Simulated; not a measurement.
# ZnAg (Pm-3m): convergence with cutoff

Aim: find how far cutoff must go before the results for ZnAg settle, at PBEsol. This setting moves, with any that are tied to it; all else stays.

Everything below comes from runs of the program. Logs are shortened: lines on timing, memory, paths and dates and some standing lists are left out, and cuts for length are marked.

## Step 1: The crystal as given

Symmetry: Pm-3m, No. 221, cubic system. Conventional cell: a = 3.156 Å, b = 3.156 Å, c = 3.156 Å, α = 90.00°, β = 90.00°, γ = 90.00°. Ag (site symmetry m-3m) has 8 Zn at 2.73 Å as nearest neighbours. Zn (site symmetry m-3m) is surrounded by 8 Ag at 2.73 Å.

## Step 2: With cutoff 80 eV

input.yaml reads:

```yaml
crystal:
  lattice:
    - [3.156, 0.0, 0.0]
    - [0.0, 3.156, 0.0]
    - [0.0, 0.0, 3.156]
  atoms:
    - { symbol: Ag, position: [0.0, 0.0, 0.0] }
    - { symbol: Zn, position: [0.5, 0.5, 0.5] }
kpoints:
  mp_grid: { grid: [8, 8, 8] }
scf:
  occupations: { method: fermi_dirac, width: 0.05 }
hamiltonian:
  xc: pbesol
  pseudopotentials: { kind: all_electron, lapw: { basis_error: 0.001 } }
output:
  forces: true
  stress: true
  eigenvalues: true
basis:
  ecutwfc: 80
```

Potentials or basis: all-electron LAPW, scalar-relativistic.

The run is started by

```console
> dft run input.yaml --threads 1 --pin off --max-ram 3072MiB --backend cpu --events-out ev --progress --plain --runs-dir out
```

Standard output:

```text
Warning: RAYON_NUM_THREADS=1 ignored (pool sized by the plan → 1); use --threads N
LAPW: plane waves up to 4.582 Å⁻¹, error target 1.0e-3 eV per atom; small_component_spin mean_spin; the cutoff is typed (target and bands ask for 261.4 eV, largest radius times wave number 6.4, largest estimated error of a free atom 1.2e0 eV); Zn in spheres of 1.340 Å, 20 of its electrons in bands, Dirac shells []; Ag in spheres of 1.393 Å, 19 of its electrons in bands, Dirac shells [] (how accurate: hamiltonian.pseudopotentials.lapw.basis_error, Limitations)
Engine: dft, x86_64-unknown-linux-gnu
Pseudopotentials: kind: all_electron
Pseudopotential: Ag, LAPW, valence charge 19, lapw/all_electron/scalar/gaussian/Ag, Koelling and Harmon's equation, gaussian nucleus
Pseudopotential: Zn, LAPW, valence charge 20, lapw/all_electron/scalar/gaussian/Zn, Koelling and Harmon's equation, gaussian nucleus
Functional definition: PBEsol
  exchange = pbesol_x
  correlation = pbesol_c
Crystal: 2 atoms, lattice volume = 31.435 Å³
Basis set: ecut = 79.99999999999999 eV, 57 PW (Γ), exchange–correlation at level 2
Bands: 24, of which v1, the nominal top of the filled ones, is band 20 counted from 1 (19 counted from 0)
Symmetry: 48 space group operations
Space group: Pm-3m (ITA 221), of the structure as read, at distance tolerance 3.2e-5 Å
k-points: 35 of 512
Non-local potential: Ag, projectors of the file, none
Non-local potential: Zn, projectors of the file, none
Initial density: superposition of atomic densities (chi_scale 0.1, normalization cell, long waves kept (reshape's long-wave potential 0.00 eV rms))
Initial wavefunctions: plane waves of lowest kinetic energy (no species holds an atomic orbital)
Functional: x = pbesol(κ = 0.804, μ = 0.12345679012345678), c = pbesol(β = 0.046)
iter 1 solved again at ethr=5.02e-4 eV; its pass at ethr=1.00e-1 eV (dr2=1.96e-1 eV) is discarded
SCF iter   1: F=—  HF=-193422.575065 eV  |F-HF|=—  |Δ(HF+E_count)|=         —  Δρ=2.80e-2  dr2=1.96e-1  ethr=5.02e-4  ⟨swp⟩=2.0  Hψ=5607  notcnv=0
preconditioner: auto → Resta (q_TF=auto, 2.828 Å⁻¹)  ε∞=7.9  [insulator: Δε(μ)=0.158 eV  Ē_g=12.073 eV  σ=0.050 eV  W_gap=0.65  n_scr=18 (ndim 8)  ℏωp=31.8 eV  f_vac=0.000  D(μ)=0.77/eV (n_scr^D=6)  ε∞_Penn≈7.9]
SCF iter   2: F=—  HF=-193422.231969 eV  |F-HF|=—  |Δ(HF+E_count)|=   3.43e-1  Δρ=9.35e-3  dr2=3.71e-2  ethr=5.02e-4  ⟨swp⟩=3.0  Hψ=2655  notcnv=0
SCF iter   3: F=—  HF=-193422.085201 eV  |F-HF|=—  |Δ(HF+E_count)|=   1.47e-1  Δρ=9.33e-3  dr2=2.27e-2  ethr=9.50e-5  ⟨swp⟩=2.7  Hψ=2562  notcnv=0
SCF iter   4: F=—  HF=-193422.077780 eV  |F-HF|=—  |Δ(HF+E_count)|=   7.42e-3  Δρ=3.25e-3  dr2=3.37e-3  ethr=5.83e-5  ⟨swp⟩=2.0  Hψ=2369  notcnv=0
SCF iter   5: F=—  HF=-193422.077365 eV  |F-HF|=—  |Δ(HF+E_count)|=   4.15e-4  Δρ=2.16e-3  dr2=1.66e-3  ethr=8.64e-6  ⟨swp⟩=2.0  Hψ=2366  notcnv=0
SCF iter   6: F=—  HF=-193422.077047 eV  |F-HF|=—  |Δ(HF+E_count)|=   3.18e-4  Δρ=1.00e-3  dr2=3.67e-4  ethr=4.27e-6  ⟨swp⟩=2.0  Hψ=2366  notcnv=0
iter 7 solved again at ethr=7.48e-8 eV; its pass at ethr=9.42e-7 eV (dr2=2.92e-5 eV) is discarded
SCF iter   7: F=—  HF=-193422.077079 eV  |F-HF|=—  |Δ(HF+E_count)|=   3.26e-5  Δρ=2.76e-4  dr2=2.92e-5  ethr=7.48e-8  ⟨swp⟩=2.0  Hψ=4060  notcnv=0
SCF iter   8: F=—  HF=-193422.077071 eV  |F-HF|=—  |Δ(HF+E_count)|=   8.18e-6  Δρ=4.46e-5  dr2=6.96e-7  ethr=7.48e-8  ⟨swp⟩=2.0  Hψ=2366  notcnv=0
SCF iter   9: F=-193422.077071 eV  HF=-193422.077071 eV  |F-HF|=2.27e-8  |Δ(HF+E_count)|=   1.03e-7  Δρ=5.39e-6  dr2=8.34e-9  ethr=1.79e-9  ⟨swp⟩=2.0  Hψ=2366  notcnv=0
SCF 1 converged in 9 iterations: F = -193422.077071 eV  dr2 = 8.34e-9
the basis misses lapw.basis_error, or isn't shown to meet it; the report's basis errors tell why
SCF converged after 9 iterations
Free energy (F): -193422.077071 eV
Harris-Foulkes:  -193422.077071 eV  (|F-HF|=2.27e-8)
Internal energy: -193422.074386 eV  (E = F + TS)
E sigma→0 (E₀):  -193422.075729 eV
Entropy (-TS):   -0.002685 eV (-1.343 meV/atom)
Fermi energy:    16.816556 eV
--- Per-component energies (eV) ---
  E_band       = -725.398052
  E_kinetic    = 200893.903415
  E_xc         = -5908.716341
  E_electrostatic = -388407.261460  (all electrons and nuclei)
  E_smearing   = -0.002685  (= −TS)
  E_closure    = 0.000000  (closes the sum)
  E_atoms      = -193418.041606  (free atoms, spherical and without spin; not in F)
  Σ components = -193422.077071   (vs F -193422.077071, Δ=0.00e0)
  Basis errors (estimates in eV, not in F): energy 4.9e-1 per atom: plane waves 4.9e-1 (3.7e-1 summed), levels above the bands 1.4e-45, relativity 2.1e-8, radial functions 2.3e-5, core shells 1.3e-6; eigenvalues (radial functions only) 1.6e-6; not estimated: angular momenta, meshes, grids; target (lapw.basis_error) 1.0e-3, missed at the typed basis.ecutwfc; muffin-tin radii Zn 1.340 Å, Ag 1.393 Å
--- Forces (eV/Å), atoms counted from 1 ---
  atom   1  Ag    -0.00000000     0.00000000     0.00000000
  atom   2  Zn     0.00000000    -0.00000000     0.00000000
  max |Σ_I F_I| component: 3.41e-31 eV/Å
--- Stress (GPa, compression-positive) ---
        3.207233      -0.000000       0.000000
       -0.000000       3.207233       0.000000
        0.000000       0.000000       3.207233
  P = ⅓ Tr σ = 3.2072 GPa (32.072 kbar)
--- Band table (eV; the first three rows and the last of 35) ---
  k-point 0: bands = ["-108.8959", "-75.5233", "-63.2183", "-63.2183", "-63.2183", "-38.9995", "-38.9995", "-38.9995", "7.5221", "9.1919", "9.1919", "9.8279", "9.8279", "9.8279", "11.6708", "11.6708", "12.7620", "12.7620", "12.7620", "22.3080", "22.3080", "22.3080", "27.2880", "28.0676"]
  k-point 1: bands = ["-108.8958", "-75.5229", "-63.2182", "-63.2180", "-63.2180", "-39.0025", "-38.9983", "-38.9983", "7.7790", "9.2478", "9.2700", "9.8312", "9.8312", "9.8487", "11.6374", "11.7320", "12.6581", "12.6581", "12.7447", "20.5504", "22.7418", "22.7418", "27.6299", "28.0495"]
  k-point 2: bands = ["-108.8958", "-75.5223", "-63.2193", "-63.2176", "-63.2176", "-39.0153", "-38.9964", "-38.9964", "8.5061", "9.4111", "9.4637", "9.8111", "9.8111", "9.9004", "11.5571", "11.8297", "12.3464", "12.3464", "12.7038", "17.8217", "23.9386", "23.9386", "27.8668", "27.9923"]
  k-point 34: bands = ["-108.8956", "-75.5188", "-63.2199", "-63.2199", "-63.2199", "-39.0247", "-39.0247", "-39.0247", "9.5370", "9.5370", "9.5370", "10.1333", "10.1333", "10.8424", "10.8424", "10.8424", "13.1630", "13.1630", "18.6772", "21.0842", "21.0842", "21.0842", "21.7507", "21.7507"]
```

Wall time 16 s (1 thread of Intel Xeon at 2.50GHz (Skylake/Cascade Lake), shared host); peak memory 0.28 GiB.

Results:

```
Free energy            : -193422.0771 eV
Pressure               : 3.2 GPa
Band gap on the k mesh : none (metal or under the smearing width)
```

## Step 3: With cutoff 110 eV

Changes to input.yaml since step 2:

```diff
@@ -20,2 +20,2 @@
 basis:
-  ecutwfc: 80
+  ecutwfc: 110
```

Potentials or basis: all-electron LAPW, scalar-relativistic.

The run is started by

```console
> dft run input.yaml --threads 1 --pin off --max-ram 3072MiB --backend cpu --events-out ev --progress --plain --runs-dir out
```

It took 17 s on 1 thread of Intel Xeon at 2.50GHz (Skylake/Cascade Lake), shared host; peak memory 0.29 GiB.

Results:

| Quantity | Value |
| --- | --- |
| Free energy | -193422.8388 eV |
| Pressure | -2.2 GPa |
| Band gap on the k mesh | none (metal or under the smearing width) |

## Step 4: With cutoff 140 eV

Changes to input.yaml since step 3:

```diff
@@ -20,2 +20,2 @@
 basis:
-  ecutwfc: 110
+  ecutwfc: 140
```

The run is started by

```console
> dft run input.yaml --threads 1 --pin off --max-ram 3072MiB --backend cpu --events-out ev --progress --plain --runs-dir out
```

It took 18 s on 1 thread of Intel Xeon at 2.50GHz (Skylake/Cascade Lake), shared host; peak memory 0.3 GiB.

Results:

| Property | Result |
| --- | --- |
| Free energy | -193423.0036 eV |
| Pressure | -3.3 GPa |
| Band gap on the k mesh | none (metal or under the smearing width) |

## Step 5: With cutoff 180 eV

Changes to input.yaml since step 4:

```diff
@@ -20,2 +20,2 @@
 basis:
-  ecutwfc: 140
+  ecutwfc: 180
```

The run is started by

```console
> dft run input.yaml --threads 1 --pin off --max-ram 3072MiB --backend cpu --events-out ev --progress --plain --runs-dir out
```

Run time: 17 s. Hardware: 1 thread of Intel Xeon at 2.50GHz (Skylake/Cascade Lake), shared host; peak memory 0.31 GiB.

What came out:

```
Free energy            : -193423.0468 eV
Pressure               : -3.6 GPa
Band gap on the k mesh : none (metal or under the smearing width)
```

## Step 6: With cutoff 230 eV

Changes to input.yaml since step 5:

```diff
@@ -20,2 +20,2 @@
 basis:
-  ecutwfc: 180
+  ecutwfc: 230
```

Potentials or basis: all-electron LAPW, scalar-relativistic.

The run is started by

```console
> dft run input.yaml --threads 1 --pin off --max-ram 3072MiB --backend cpu --events-out ev --progress --plain --runs-dir out
```

It took 17 s on 1 thread of Intel Xeon at 2.50GHz (Skylake/Cascade Lake), shared host; peak memory 0.32 GiB.

What came out:

| Property | Result |
| --- | --- |
| Free energy | -193423.0548 eV |
| Pressure | -3.6 GPa |
| Band gap on the k mesh | none (metal or under the smearing width) |

## Step 7: With cutoff 290 eV

Changes to input.yaml since step 6:

```diff
@@ -20,2 +20,2 @@
 basis:
-  ecutwfc: 230
+  ecutwfc: 290
```

The run is started by

```console
> dft run input.yaml --threads 1 --pin off --max-ram 3072MiB --backend cpu --events-out ev --progress --plain --runs-dir out
```

It took 20 s on 1 thread of Intel Xeon at 2.50GHz (Skylake/Cascade Lake), shared host; peak memory 0.34 GiB.

Results:

```yaml
Free_energy: -193423.0559 eV
Pressure: -3.6 GPa
Band_gap_on_the_k_mesh: none (metal or under the smearing width)
```

## Step 8: With cutoff 360 eV

Changes to input.yaml since step 7:

```diff
@@ -20,2 +20,2 @@
 basis:
-  ecutwfc: 290
+  ecutwfc: 360
```

The run is started by

```console
> dft run input.yaml --threads 1 --pin off --max-ram 3072MiB --backend cpu --events-out ev --progress --plain --runs-dir out
```

It took 24 s on 1 thread of Intel Xeon at 2.50GHz (Skylake/Cascade Lake), shared host; peak memory 0.38 GiB.

Results:

```yaml
Free_energy: -193423.0560 eV
Pressure: -3.6 GPa
Band_gap_on_the_k_mesh: none (metal or under the smearing width)
```

## Step 9: With cutoff 450 eV

Changes to input.yaml since step 8:

```diff
@@ -20,2 +20,2 @@
 basis:
-  ecutwfc: 360
+  ecutwfc: 450
```

Potentials or basis: all-electron LAPW, scalar-relativistic.

The run is started by

```console
> dft run input.yaml --threads 1 --pin off --max-ram 3072MiB --backend cpu --events-out ev --progress --plain --runs-dir out
```

Run time: 35 s. Hardware: 1 thread of Intel Xeon at 2.50GHz (Skylake/Cascade Lake), shared host; peak memory 0.46 GiB.

The run converged. Its results:

```yaml
Free_energy: -193423.0560 eV
Pressure: -3.6 GPa
Band_gap_on_the_k_mesh: none (metal or under the smearing width)
```

## Step 10: With cutoff 560 eV

Changes to input.yaml since step 9:

```diff
@@ -20,2 +20,2 @@
 basis:
-  ecutwfc: 450
+  ecutwfc: 560
```

The run is started by

```console
> dft run input.yaml --threads 1 --pin off --max-ram 3072MiB --backend cpu --events-out ev --progress --plain --runs-dir out
```

It took 50 s on 1 thread of Intel Xeon at 2.50GHz (Skylake/Cascade Lake), shared host; peak memory 0.57 GiB.

The run converged. Its results:

- Free energy: -193423.0560 eV
- Pressure: -3.6 GPa
- Band gap on the k mesh: none (metal or under the smearing width)

## Step 11: Result

| cutoff | energy less the tightest run, at zero smearing (meV/atom) | pressure (GPa) | SCF cycles | CPU time (s) | peak memory (GiB) |
| --- | --- | --- | --- | --- | --- |
| 80 eV | 489.49 | 3.21 | 9 | 14 | 0.28 |
| 110 eV | 108.62 | -2.16 | 9 | 16 | 0.29 |
| 140 eV | 26.19 | -3.28 | 9 | 17 | 0.3 |
| 180 eV | 4.60 | -3.56 | 9 | 17 | 0.31 |
| 230 eV | 0.61 | -3.60 | 9 | 17 | 0.32 |
| 290 eV | 0.03 | -3.61 | 9 | 20 | 0.34 |
| 360 eV | -0.01 | -3.61 | 9 | 24 | 0.38 |
| 450 eV | 0.00 | -3.61 | 9 | 35 | 0.46 |
| 560 eV | 0.00 | -3.61 | 9 | 50 | 0.57 |

Against the tightest run, the energy stays within 1 meV/atom from 230 eV on; the pressure stays within 0.1 GPa from 180 eV on. The tightest run that finished is the yardstick and may itself not be fully converged.
